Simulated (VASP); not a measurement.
B2O3:

```
O B
1.0
     3.90865   -2.30922    0.00000
     3.90865    2.30922    0.00000
     0.00000    0.00000    4.13343
O B
6 4
Cartesian
  1.6352 -0.6018 1.7295
  6.1821 0.6018 3.7962
  1.6352 0.6018 3.7962
  6.1821 -0.6018 1.7295
  3.9087 1.1772 0.0008
  3.9087 -1.1772 2.0675
  6.5274 0.7364 2.3469
  1.2899 -0.7364 0.2802
  6.5274 -0.7364 0.2802
  1.2899 0.7364 2.3469
```

The cell is a database's computed one.

A sound run:

- Program: VASP 6.6.1
- Task: dielectric tensor
- Functional: PBE
- Potentials or basis: VASP PAW PBE potentials, release 64 (O, B)
- Cutoff: 800 eV
- k mesh: 8 × 8 × 8
- Occupations: gaussian, width 0.01 eV
- Spin: no spin polarisation

It gives band gap on the k mesh 8.62 eV, indirect (least direct gap 8.90 eV).

Question: What do these careless settings give instead: cutoff 650 eV in place of 800 eV; k mesh 4 × 4 × 4 in place of 8 × 8 × 8?

Answer: Band gap on the k mesh 8.69 eV, indirect (least direct gap 8.89 eV). The run converged, but these numbers show the error of the settings and aren't properties of the crystal.

Time and hardware: of two timed runs behind this (inputs of 10 atoms), the shorter took 8.7 min of wall time and the longer 60 min, on one MPI rank of Intel Xeon Platinum 8259CL (Skylake/Cascade Lake). Launch command: `mpirun -np 1 vasp_std > vasp.out`. The hosts were shared with other jobs.
